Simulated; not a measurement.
# GaN: single points about a listed cell

Aim: see how energy, forces, stress and gap of GaN answer to random distortions, further strains and shifts, swapped elements. Nothing is relaxed unless a step says so.

Computed with an electronic-structure code (DFT PBEsol, scalar-relativistic, plane waves, PAW, unless a step's input says otherwise).

1 further run of the same task is left out (it didn't finish).

## Step 1: The system as given

Symmetry: F-43m, No. 216, cubic system. Conventional cell: a = 4.507 Å, b = 4.507 Å, c = 4.507 Å, α = 90.00°, β = 90.00°, γ = 90.00°. Ga (site symmetry -43m) has 4 N at 1.95 Å as nearest neighbours. Around N (site symmetry -43m) lie 4 Ga at 1.95 Å.

As a file:

```
Ga N
1.0
     0.00000    2.25350    2.25350
     2.25350    0.00000    2.25350
     2.25350    2.25350    0.00000
Ga N
1 1
Cartesian
  0.0000 0.0000 0.0000
  3.3803 3.3803 3.3803
```

The structure comes from the Materials Project (structure only).

## Step 2: Substitution of an element, cell strained: N → Sb, first probe

The change: Sb takes all sites of N, and lengths are scaled by 1.211 as a first guess of the size; strain xx, yy, zz, yz, xz, xy = -0.2, -0.2, -0.2, +0.0, +0.0, +0.0 %.

input.yaml

```yaml
crystal:
  lattice:
    - [0.0, 2.7243466274, 2.7243466274]
    - [2.7243466274, 0.0, 2.7243466274]
    - [2.7243466274, 2.7243466274, 0.0]
  atoms:
    - { symbol: Ga, position: [0.0, 0.0, 0.0] }
    - { symbol: Sb, position: [0.75, 0.75, 0.75] }
basis:
  ecutwfc: 420
kpoints:
  mp_grid: { grid: [6, 6, 6] }
hamiltonian:
  xc: pbesol
scf:
  occupations: { method: gaussian, width: 0.1 }
output:
  forces: true
  stress: true
  eigenvalues: true
```

Command:

```console
> dft run input.yaml --threads 1 --pin off --max-ram 1331MiB --backend cpu --events-out ev --progress --plain --runs-dir out
```

Log, cut to the lines that bear on the results:

```text
Warning: RAYON_NUM_THREADS=1 ignored (pool sized by the plan → 1); use --threads N
[...]
Pseudopotentials: kind: paw
Pseudopotential: Ga, paw, valence charge 13, recommended cutoff 420 eV (normal), Ga.paw
Pseudopotential: Sb, paw, valence charge 15, recommended cutoff 420 eV (normal), Sb.paw
Functional definition: PBEsol
[...]
Crystal: 2 atoms, lattice volume = 40.441 Å³
Basis set: ecut = 420 eV, 749 PW (Γ), exchange–correlation on 54×54×54 points (8 copies of the dense FFT grid, shifted against one another)
Bands: 18, of which v1, the nominal top of the filled ones, is band 14 counted from 1 (13 counted from 0)
Symmetry: 24 space group operations
Space group: F-43m (ITA 216), of the structure as read, at distance tolerance 3.4e-5 Å
k-points: 16 of 216 (time reversal used)
[...]
SCF iter   1: F=—  HF=-10150.007827 eV  |F-HF|=—  |Δ(HF+E_count)|=         —  Δρ=3.49e-3  dr2=3.13e-3  ethr=1.77e-3  ⟨swp⟩=5.4  Hψ=1468  notcnv=0
[...]
SCF iter   6: F=-10150.005952 eV  HF=-10150.005952 eV  |F-HF|=1.86e-9  |Δ(HF+E_count)|=   1.10e-7  Δρ=2.41e-6  dr2=2.40e-9  ethr=2.97e-10  ⟨swp⟩=3.0  Hψ=1075  notcnv=0
[...]
SCF converged after 6 iterations
Free energy (F): -10150.005952 eV
[...]
E sigma→0 (E₀):  -10150.005460 eV
Entropy (-TS):   -0.000984 eV (-0.492 meV/atom)
Fermi energy:    13.145084 eV
[...]
--- Forces (eV/Å), atoms counted from 1 ---
  atom   1  Ga    -0.00000000     0.00000000     0.00000000
  atom   2  Sb     0.00000000    -0.00000000    -0.00000000
[...]
--- Stress (GPa, compression-positive) ---
       39.769332      -0.000000      -0.000000
        0.000000      39.769332       0.000000
        0.000000       0.000000      39.769332
  P = ⅓ Tr σ = 39.7693 GPa (397.693 kbar)
--- Band table (eV; the first three rows and the last of 16) ---
  k-point 0: bands = ["-16.5789", "-16.5789", "-16.5789", "-16.5084", "-16.5084", "-3.1028", "-3.1028", "-3.1028", "-2.9686", "-2.9686", "-1.4762", "13.0676", "13.0676", "13.0676", "15.5957", "15.5957", "15.5957", "15.7603"]
[...]
```

Wall time 4.8 s (1 thread of an x86-64 CPU, shared host); peak memory 0.32 GiB.

## Step 3: One element swapped, cell strained: N → Sb

input.yaml: that of step 2 with these lines changed.

```diff
@@ -11,3 +11,3 @@
 kpoints:
-  mp_grid: { grid: [6, 6, 6] }
+  mp_grid: { grid: [12, 12, 12] }
 hamiltonian:
@@ -15,3 +15,3 @@
 scf:
-  occupations: { method: gaussian, width: 0.1 }
+  occupations: { method: gaussian, width: 0.01 }
 output:
```

Command:

```console
> dft run input.yaml --threads 1 --pin off --max-ram 1331MiB --backend cpu --events-out ev --progress --plain --runs-dir out
```

Log, cut to the lines that bear on the results:

```text
Warning: RAYON_NUM_THREADS=1 ignored (pool sized by the plan → 1); use --threads N
[...]
[... 4 set-up lines as earlier in the session ...]
[...]
Crystal: 2 atoms, lattice volume = 40.441 Å³
Basis set: ecut = 420 eV, 749 PW (Γ), exchange–correlation on 54×54×54 points (8 copies of the dense FFT grid, shifted against one another)
Bands: 18, of which v1, the nominal top of the filled ones, is band 14 counted from 1 (13 counted from 0)
[... 2 set-up lines as earlier in the session ...]
k-points: 72 of 1728 (time reversal used)
[...]
SCF iter   1: F=—  HF=-10150.042978 eV  |F-HF|=—  |Δ(HF+E_count)|=         —  Δρ=3.81e-3  dr2=3.92e-3  ethr=1.77e-3  ⟨swp⟩=6.1  Hψ=6985  notcnv=0
[...]
SCF iter   6: F=-10150.040988 eV  HF=-10150.040988 eV  |F-HF|=1.89e-9  |Δ(HF+E_count)|=   5.83e-8  Δρ=2.29e-6  dr2=2.57e-9  ethr=1.78e-10  ⟨swp⟩=3.0  Hψ=4721  notcnv=0
[...]
SCF converged after 6 iterations
Free energy (F): -10150.040988 eV
[...]
E sigma→0 (E₀):  -10150.040988 eV
Fermi energy:    13.099607 eV
[...]
--- Forces (eV/Å), atoms counted from 1 ---
  atom   1  Ga    -0.00000000    -0.00000000     0.00000000
  atom   2  Sb     0.00000000    -0.00000000     0.00000000
[...]
--- Stress (GPa, compression-positive) ---
       39.706718      -0.000000      -0.000000
       -0.000000      39.706718       0.000000
       -0.000000       0.000000      39.706718
  P = ⅓ Tr σ = 39.7067 GPa (397.067 kbar)
--- Band table (eV; the first three rows and the last of 72) ---
  k-point 0: bands = ["-16.5917", "-16.5917", "-16.5917", "-16.5211", "-16.5211", "-3.1045", "-3.1045", "-3.1045", "-2.9701", "-2.9701", "-1.4814", "13.0614", "13.0614", "13.0614", "15.5934", "15.5934", "15.5934", "15.7551"]
[...]
```

It took 11 s on 1 thread of an x86-64 CPU, shared host; peak memory 0.38 GiB.

## Step 4: The same system, input altered

input.yaml: that of step 3 with these lines changed.

```diff
@@ -16,5 +16,7 @@
   occupations: { method: gaussian, width: 0.01 }
+  max_iter: 50
 output:
   forces: true
+  eigenvalues: true
   stress: true
-  eigenvalues: true
+total_charge: -4
```

Command:

```console
> dft run input.yaml --threads 1 --pin off --max-ram 1331MiB --backend cpu --events-out ev --progress --plain --runs-dir out
```

Log, cut to the lines that bear on the results:

```text
Warning: RAYON_NUM_THREADS=1 ignored (pool sized by the plan → 1); use --threads N
[...]
[... 4 set-up lines as earlier in the session ...]
[...]
Crystal: 2 atoms, lattice volume = 40.441 Å³
Basis set: ecut = 420 eV, 749 PW (Γ), exchange–correlation on 54×54×54 points (8 copies of the dense FFT grid, shifted against one another)
Bands: 20, of which v1, the nominal top of the filled ones, is band 16 counted from 1 (15 counted from 0)
[... 2 set-up lines as earlier in the session ...]
k-points: 72 of 1728 (time reversal used)
[...]
SCF iter   1: F=—  HF=-10183.687311 eV  |F-HF|=—  |Δ(HF+E_count)|=         —  Δρ=1.76e0  dr2=8.20e2  ethr=1.77e-3  ⟨swp⟩=6.5  Hψ=7687  notcnv=0
[...]
SCF iter  12: F=-10090.027777 eV  HF=-10090.027777 eV  |F-HF|=3.64e-12  |Δ(HF+E_count)|=   1.59e-9  Δρ=2.21e-7  dr2=9.16e-12  ethr=1.10e-11  ⟨swp⟩=1.9  Hψ=4277  notcnv=0
[...]
SCF converged after 12 iterations
Free energy (F): -10090.027777 eV
[...]
E sigma→0 (E₀):  -10090.027711 eV
Entropy (-TS):   -0.000131 eV (-0.065 meV/atom)
Fermi energy:    16.074469 eV
[...]
--- Forces (eV/Å), atoms counted from 1 ---
  atom   1  Ga     0.00000000    -0.00000000     0.00000000
  atom   2  Sb    -0.00000000     0.00000000     0.00000000
[...]
--- Stress (GPa, compression-positive) ---
       39.765513      -0.000000      -0.000000
        0.000000      39.765513       0.000000
       -0.000000       0.000000      39.765513
  P = ⅓ Tr σ = 39.7655 GPa (397.655 kbar)
--- Band table (eV; the first three rows and the last of 72) ---
  k-point 0: bands = ["-17.2053", "-17.2053", "-17.2053", "-17.1374", "-17.1374", "-3.1883", "-3.1883", "-3.1883", "-3.0380", "-3.0380", "-2.4970", "12.1058", "12.1058", "12.1058", "14.4831", "14.4831", "14.4831", "14.9063", "17.1316", "20.8778"]
[...]
```

Wall time 27 s (1 thread of an x86-64 CPU, shared host); peak memory 0.39 GiB.

## Step 5: A look at that input

This run ends as converged. Convergence says nothing about whether the input makes sense.

Look at the input: total_charge is -4. With this charge the calculation describes a differently charged system.

To undo it: delete total_charge (the default then holds).

| run | ending | energy change | pressure (GPa) | gap (eV) | force (eV/Å) | cycles | time |
| --- | --- | --- | --- | --- | --- | --- | --- |
| step 3 | converged | - | 39.7 | 0.08 | 0.00 | 6 | 11 s |
| altered | converged | not comparable | 39.8 | 0.00 | 0.00 | 12 | 27 s |

Total energies don't compare across a change of charge; the Fermi level moves into a band, so no gap parts filled from empty levels (it was 0.08 eV). A charged periodic cell is neutralised by a uniform background, so its energy and pressure also depend on the cell's size. Cost: 12 SCF cycles against 6, 27 s against 11 s.

## Step 6: A change within a subgroup

The change: strain xx, yy, zz, yz, xz, xy = -1.9, -0.9, +4.6, +0.0, +0.0, +2.8 %; atoms moved by 0.15 Å root mean square, at most 0.15 Å.

input.yaml

```yaml
crystal:
  lattice:
    - [0.0622642218, 2.2338951522, 2.3578376856]
    - [2.2113601461, 0.0622642218, 2.3578376856]
    - [2.2736243679, 2.296159374, 0.0]
  atoms:
    - { symbol: Ga, position: [-0.033281553, -0.033281553, 0.033281553] }
    - { symbol: "N", position: [0.783281553, 0.783281553, 0.716718447] }
basis:
  ecutwfc: 420
kpoints:
  mp_grid: { grid: [10, 10, 10] }
hamiltonian:
  xc: pbesol
scf:
  occupations: { method: gaussian, width: 0.02 }
output:
  forces: true
  stress: true
  eigenvalues: true
  populations: true
  write_density: true
  write_potential: true
  elf: true
  volumetric_format: npy
```

Command:

```console
> dft run input.yaml --threads 1 --pin off --max-ram 1331MiB --backend cpu --events-out ev --progress --plain --runs-dir out
```

Log, cut to the lines that bear on the results:

```text
Warning: RAYON_NUM_THREADS=1 ignored (pool sized by the plan → 1); use --threads N
[...]
[... 2 set-up lines as earlier in the session ...]
Pseudopotential: N, paw, valence charge 5, recommended cutoff 420 eV (normal), N.paw
[... 1 set-up line as earlier in the session ...]
[...]
Crystal: 2 atoms, lattice volume = 23.277 Å³
Basis set: ecut = 420 eV, 467 PW (Γ), exchange–correlation on 48×48×48 points (8 copies of the dense FFT grid, shifted against one another)
Bands: 13, of which v1, the nominal top of the filled ones, is band 9 counted from 1 (8 counted from 0)
Symmetry: 2 space group operations
Space group: C2 (ITA 5), of the structure as read, at distance tolerance 2.9e-5 Å
k-points: 282 of 1000 (time reversal used)
[...]
SCF iter   1: F=—  HF=-4122.351878 eV  |F-HF|=—  |Δ(HF+E_count)|=         —  Δρ=1.21e-2  dr2=3.39e-2  ethr=1.77e-3  ⟨swp⟩=5.1  Hψ=20235  notcnv=0
[...]
SCF iter   6: F=-4122.342497 eV  HF=-4122.342497 eV  |F-HF|=1.29e-9  |Δ(HF+E_count)|=   3.31e-8  Δρ=6.49e-6  dr2=3.97e-9  ethr=5.56e-10  ⟨swp⟩=7.5  Hψ=19692  notcnv=0
[...]
SCF converged after 6 iterations
Free energy (F): -4122.342497 eV
[...]
E sigma→0 (E₀):  -4122.342497 eV
Fermi energy:    10.287029 eV
[...]
--- Forces (eV/Å), atoms counted from 1 ---
  atom   1  Ga    -0.00000000    -0.00000000     2.86054737
  atom   2  N      0.00000000    -0.00000000    -2.86055800
[...]
--- Stress (GPa, compression-positive) ---
        6.170756       5.257362       0.000000
        5.257362       5.494667      -0.000000
        0.000000      -0.000000     -10.716190
  P = ⅓ Tr σ = 0.3164 GPa (3.164 kbar)
--- Band table (eV; the first three rows and the last of 282) ---
  k-point 0: bands = ["-6.7122", "-4.4374", "-4.2584", "-4.2236", "-4.1135", "-4.0554", "8.3976", "9.3037", "9.8544", "10.7197", "19.4045", "19.4976", "20.0931"]
[...]
--- Löwdin populations: 2 sites ---
  site symbol       q [e]
     0     Ga     12.2626
     1      N      5.6980
  spilling = 0.002189 (of n_electrons = 18.000000)
```

It took 27 s on 1 thread of an x86-64 CPU, shared host; peak memory 0.4 GiB.

Site by site:

| atom | Löwdin electrons |
| --- | --- |
| Ga1 | 12.26 |
| N2 | 5.70 |

The maps below are laid out on this run's own conventional cell (a, b, c = 4.424, 4.716, 3.055 Å).

Density in a lattice plane of the grid's cell (edges 4.72 and 3.06 Å, at 0.000 of the third edge), which holds Ga and N.

Ten even steps from ' ' (0.04 e/Å³) to '@' (44.75 e/Å³):
```
==++--                                        ..
  ..                                            
                                                
                                                
                                                
                                                
                                                
                                                
                                                
  ..                                            
==++--                                        ..
%%@@**..                                      --
```
Columns run along the first of these edges and rows up along the second, over one cell in 24 and 12 even steps from the bottom left corner. Atoms in the plane (fractional): Ga at (0.03, 0.00), N at (0.72, 0.50).

ELF in the same plane.

Ten even steps from '0' (0.00) to '9' (0.84):
```
000022210000001122322210
111222110000123566664221
222221100001257899998422
222111000012478998999853
321110000013689853589975
321000000014689720169986
321110000013689853589975
222111000012478998999853
222221100001257899998422
111222110000123566664221
000022210000001122322210
130012210000000001112210
```
Columns run along the first of these edges and rows up along the second, over one cell in 24 and 12 even steps from the bottom left corner. Atoms in the plane (fractional): Ga at (0.03, 0.00), N at (0.72, 0.50).

Both are smooth fields of the valence electrons: close to the nuclei they are not physical.

Outside the cores ELF peaks at 0.85 in the shell around N, 0.7 Å from N; 0.84 on the N–Ga line, 0.6 Å from N.

Sizes of the forces (eV/Å): Ga1 2.86, N2 2.86.

## Step 7: A random distortion, cell strained

The change: strain xx, yy, zz, yz, xz, xy = +3.9, +5.6, +5.2, +0.3, -0.1, +0.1 %; atoms moved by 0.03 Å root mean square, at most 0.03 Å.

input.yaml

```yaml
crystal:
  lattice:
    - [-0.0009915403, 2.3864120733, 2.3788403113]
    - [2.3390885606, 0.0087435824, 2.3691051887]
    - [2.3426941615, 2.3802825517, 0.0051379814]
  atoms:
    - { symbol: Ga, position: [-0.0035167508, -0.0017506097, -0.0059662731] }
    - { symbol: "N", position: [0.7535167508, 0.7517506097, 0.7559662731] }
basis:
  ecutwfc: 420
kpoints:
  mp_grid: { grid: [10, 10, 10] }
hamiltonian:
  xc: pbesol
scf:
  occupations: { method: gaussian, width: 0.02 }
output:
  forces: true
  stress: true
  eigenvalues: true
  populations: true
```

Command:

```console
> dft run input.yaml --threads 1 --pin off --max-ram 1331MiB --backend cpu --events-out ev --progress --plain --runs-dir out
```

Log, cut to the lines that bear on the results:

```text
Warning: RAYON_NUM_THREADS=1 ignored (pool sized by the plan → 1); use --threads N
[...]
[... 4 set-up lines as earlier in the session ...]
[...]
Crystal: 2 atoms, lattice volume = 26.418 Å³
Basis set: ecut = 420 eV, 531 PW (Γ), exchange–correlation on 48×48×48 points (8 copies of the dense FFT grid, shifted against one another)
Bands: 13, of which v1, the nominal top of the filled ones, is band 9 counted from 1 (8 counted from 0)
Symmetry: 1 space group operations
Space group: P1 (ITA 1), of the structure as read, at distance tolerance 3.0e-5 Å
k-points: 504 of 1000 (time reversal used)
[...]
SCF iter   1: F=—  HF=-4122.564090 eV  |F-HF|=—  |Δ(HF+E_count)|=         —  Δρ=1.27e-2  dr2=4.46e-2  ethr=1.77e-3  ⟨swp⟩=5.0  Hψ=35283  notcnv=0
[...]
SCF iter   6: F=-4122.552292 eV  HF=-4122.552292 eV  |F-HF|=1.65e-9  |Δ(HF+E_count)|=   1.37e-8  Δρ=4.02e-6  dr2=1.96e-9  ethr=5.56e-10  ⟨swp⟩=4.9  Hψ=26263  notcnv=0
[...]
SCF converged after 6 iterations
Free energy (F): -4122.552292 eV
[...]
E sigma→0 (E₀):  -4122.552292 eV
Fermi energy:    7.918932 eV
[...]
--- Forces (eV/Å), atoms counted from 1 ---
  atom   1  Ga     0.30952085     0.37847094     0.23991828
  atom   2  N     -0.30951999    -0.37846846    -0.23991690
[...]
--- Stress (GPa, compression-positive) ---
      -18.780980       0.306812       0.756695
        0.306812     -20.796159      -0.190557
        0.756695      -0.190557     -20.302524
  P = ⅓ Tr σ = -19.9599 GPa (-199.599 kbar)
--- Band table (eV; the first three rows and the last of 504) ---
  k-point 0: bands = ["-7.3308", "-5.9402", "-5.9347", "-5.9250", "-5.7376", "-5.7363", "7.3171", "7.5351", "7.5890", "8.2488", "16.7133", "16.8381", "16.9343"]
[...]
--- Löwdin populations: 2 sites ---
  site symbol       q [e]
     0     Ga     12.3048
     1      N      5.6612
  spilling = 0.001884 (of n_electrons = 18.000000)
```

Run time: 53 s. Hardware: 1 thread of an x86-64 CPU, shared host; peak memory 0.49 GiB.

By site:

| atom | Löwdin electrons |
| --- | --- |
| Ga1 | 12.30 |
| N2 | 5.66 |

Sizes of the forces (eV/Å): Ga1 0.54, N2 0.54.

## Step 8: Results

```
step                                        case  energy (meV/atom)  pressure (GPa)  largest force (eV/Å)  gap on the mesh (eV)
   3  one element swapped, cell strained: N → Sb                n/a            39.7                  0.00                  0.08
   6                  a change within a subgroup               +0.0             0.3                  2.86                  0.87
   7          a random distortion, cell strained             -104.9           -20.0                  0.54                  0.66
```

Energies are counted from step 6, with the smearing taken to zero. Other atoms or functionals have another zero of energy (n/a). 

In words: Among the distorted cells of the listed formula and level the largest force, 2.86 eV/Å, comes in step 6, shared by 2 atoms. Among the distorted cells of the listed formula and level the gap runs from 0.66 eV to 0.87 eV. Spin-orbit coupling is left out, which matters for the bands of Sb.

The gaps are Kohn-Sham values of a semilocal functional, not quasiparticle or optical gaps. Such gaps usually fall short of the measured ones; spin-orbit coupling, left out here, narrows gaps with Sb, so the two errors partly cancel.
